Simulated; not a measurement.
**Elastic constants of MgRh: input and output**

All numbers below come from DFT PBEsol, scalar-relativistic, plane waves, PAW.

Launched with:
```bash
dft run input.yaml --threads 1 --pin off --max-ram 3072MiB --backend cpu --events-out ev --progress --plain --runs-dir out
```

Input (bare energies are in eV):
```yaml
crystal:
  lattice:
    - [3.0853809562, 0.0, 0.0]
    - [0.0, 3.0853809562, 0.0]
    - [0.0, 0.0, 3.0853809562]
  atoms:
    - { symbol: Mg, position: [0.0, 0.0, 0.0] }
    - { symbol: Rh, position: [0.5, 0.5, 0.5] }
basis:
  ecutwfc: 420
kpoints:
  mp_grid: { grid: [14, 14, 14] }
hamiltonian:
  xc: pbesol
scf:
  occupations: { method: fermi_dirac, width: 0.15 }
output:
  forces: true
  stress: true
  eigenvalues: true
elastic:
  mode: relaxed_ion
  amplitude: 0.005
```

From the output:
```
--- Elastic constants: 2 strain directions × 4 members + reference (group order 48) ---
  dense FFT box of the reference and of every strained cell: 24×24×24
  strains applied: 11, 23; error gains: componentwise 1.00 (the most a stress slope's error grows in a printed constant), spectral 1.73 (1 for all six strains in a standard setting)
  C = ∂σ_k/∂η_j (tension-positive GPa; Voigt order 11 22 33 23 13 12):
       178.157     99.813     99.813     -0.000     -0.000     -0.000
        99.813    178.157     99.813     -0.000     -0.000     -0.000
        99.813     99.813    178.157     -0.000     -0.000     -0.000
        -0.000      0.000      0.000     82.470      0.000     -0.000
         0.000      0.000     -0.000     -0.000     82.470     -0.000
         0.000     -0.000      0.000      0.000      0.000     82.470
  reference stress σ⁰ (GPa):      0.001      0.001      0.001     -0.000      0.000      0.000
  C* (energy form; C + prestress term) asymmetry max|C*_kj − C*_jk| = 4.263e-14 GPa — a small one proves nothing (zero by symmetry where the batch's group is 432, −43m or m−3m); a large one is finite-difference/SCF noise where every solve ...
  moduli (Voigt/Reuss/Hill, GPa): K = 125.93/125.93/125.93   G = 65.15/57.19/61.17   E = 157.93   ν = 0.291
  mechanically stable: yes (min eigenvalue of sym C = 78.34 GPa)
  strain η (Voigt 11):  stress-route row diagonal C_11 = 178.16 GPa, energy-path curvature d²(F+E_count+ΔE)/dδ²/Ω₀ = 178.16 GPa
    cells at ±δ against ±2δ: C11 178.21 and 178.38 GPa, apart by 0.09 % of the column's largest entry
         δ    σ_11 (GPa) F (eV) n_scf n_hpsi n_pw
    -1.000e-2      -1.8563       -8251.6062560       9  110196    587   relax 0 steps, max|allowed force component| 1.92e-29 eV/Å
    -5.000e-3      -0.9084       -8251.6075200       4   72290    587   relax 0 steps, max|allowed force component| 1.86e-29 eV/Å
     5.000e-3       0.8738       -8251.6075274       5   96015    595   relax 0 steps, max|allowed force component| 1.89e-29 eV/Å
     1.000e-2       1.7112       -8251.6063393       6   79514    596   relax 0 steps, max|allowed force component| 0.00e0 eV/Å
  strain η (Voigt 23):  stress-route row diagonal C_44 = 82.47 GPa, energy-path curvature d²(F+E_count+ΔE)/dδ²/Ω₀ = 82.46 GPa
    cells at ±δ against ±2δ: C44 82.47 and 82.47 GPa, apart by 0.00 % of the column's largest entry
         δ    σ_23 (GPa) F (eV) n_scf n_hpsi n_pw
    -1.000e-2      -0.8247       -8251.6071754       7  160092    590   relax 0 steps, max|allowed force component| 1.25e-29 eV/Å
    -5.000e-3      -0.4123       -8251.6077429       4  113726    587   relax 0 steps, max|allowed force component| 1.26e-29 eV/Å
     5.000e-3       0.4123       -8251.6077429       4  111899    587   relax 0 steps, max|allowed force component| 6.31e-30 eV/Å
     1.000e-2       0.8247       -8251.6071754       5  112694    590   relax 0 steps, max|allowed force component| 2.48e-29 eV/Å
```

The run took 83 s on 1 thread of Arm Neoverse V1, on a shared host, peak memory 0.49 GiB.

In a metal, frequencies and elastic constants depend on the k mesh and the smearing, soft modes and shear constants most.